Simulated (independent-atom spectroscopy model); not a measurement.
Simulated characterisation of NbGeSb

Density 8.28 g/cm³ (from a DFT-relaxed cell); formula mass 287 g/mol; mass fractions Nb 32.3 %, Ge 25.3 %, Sb 42.4 %.

**Photoelectron survey.** Simulated survey. Each area is atoms × Dirac-Hartree-Slater cross section × dipole angular factor (unpolarised light) × TPP-2M mean free path, with flat transmission and tabulated elemental binding energies, so there are no chemical shifts. The TPP-2M gap parameter is set to 0, which shortens the paths if the solid is an insulator. Listed are full shells bound by more than 14 eV, with kinetic energy above 150 eV and area above 1 % of the strongest (a doublet is listed only if both partners pass the cuts on binding and kinetic energy, and then whole if its stronger partner passes 1 %); Auger lines and the 2s levels of N, O and F are left out, and shallow levels are bands in real solids.

Conditions: photon energy 1253.6 eV, 54.7° between source and analyser.

```csv
binding energy (eV),assignment,relative intensity
29.2,Ge 3d5/2,8.5
29.8,Ge 3d3/2,5.8
30.8,Nb 4p3/2,6.2
32.1,Sb 4d5/2,16.3
32.6,Nb 4p1/2,3.2
33.3,Sb 4d3/2,11.3
56.4,Nb 4s,3.1
95.6,Sb 4p,21.4
120.8,Ge 3p3/2,19.0
124.9,Ge 3p1/2,9.8
153.2,Sb 4s,6.0
180.1,Ge 3s,8.7
202.3,Nb 3d5/2,41.0
205.0,Nb 3d3/2,28.1
360.6,Nb 3p3/2,35.1
376.1,Nb 3p1/2,17.5
466.6,Nb 3s,12.4
528.2,Sb 3d5/2,100.0
537.5,Sb 3d3/2,68.2
766.4,Sb 3p3/2,38.2
812.7,Sb 3p1/2,16.8
940.0,Sb 3s,9.7
```

**Electron mean free paths.** Calculated: TPP-2M for λ, Dirac partial waves of free atoms for elastic scattering, and the effective attenuation length L = λ(1 − 0.738 ω), ω being the single-scattering albedo. The TPP-2M gap parameter is set to 0, which shortens the paths if the solid is an insulator. Both formulas are extrapolated above 2 keV.

TPP-2M valence count per formula unit: 14; free-electron plasmon energy 18.3 eV.

```
energy (eV)  inelastic λ (nm)  elastic (nm)  transport (nm)  albedo  attenuation length (nm)
        100             0.513         0.294           0.825   0.384                    0.368
        162             0.610         0.349           0.997   0.380                    0.439
        200             0.676         0.373            1.08   0.385                    0.484
        500              1.19         0.562            1.99   0.373                    0.859
       1200              2.24         0.882            5.17   0.302                     1.74
       1600              2.80          1.03            7.39   0.275                     2.23
       5000              7.00          1.99            36.1   0.163                     6.16
      10000              12.5          3.12             103   0.108                     11.5
```
